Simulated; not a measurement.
**Ti$_{2}$O: how the free axis answers a strain**

Ti$_{2}$O, P-3m1, a = 2.979 Å, c = 4.805 Å. The structure is a COD entry; whether it is the stable form wasn't checked. The program: PBE, PAW, 420 eV, Γ-centred 18×18×10 mesh on 3 atoms, Gaussian smearing 0.10 eV; no spin polarisation. Series: biaxial strain in the a-b plane, c and atoms relaxed; x is the strain in per cent. y is the change of c in per cent of 4.805 Å.

| x (%) | y (%) |
| --- | --- |
| -3.0 | ? |
| -2.0 | 1.36 |
| -1.0 | 0.68 |
| 0.0 | 0.00 |
| 1.0 | -0.66 |
| 2.0 | -1.32 |
| 3.0 | -1.99 |

Q: Fit y = c1 x + c2 x² to the other rows, say what c1 measures, and predict the missing y.

A: Least squares on the rows shown. y = −0.6719 x + 0.003585 x². With no stress along c, c1 = −2C13/C33 = -0.672. At x = -3.0 the fit asked for gives 2.05 %. The run gave 2.04 %, so the fit is 0.01 % too high, within twice the rms miss on the fitted rows (0.007 %).

Spin polarisation was left out, and a magnetic state may lie lower.

Wall time of the runs with 3 atoms in the input, where recorded: PBE single point, 11 s; PBE cell relaxation (6 runs), 33 to 45 s each. They ran on one thread (processor not recorded). Each time covers all that its run computed. The program was a development build.
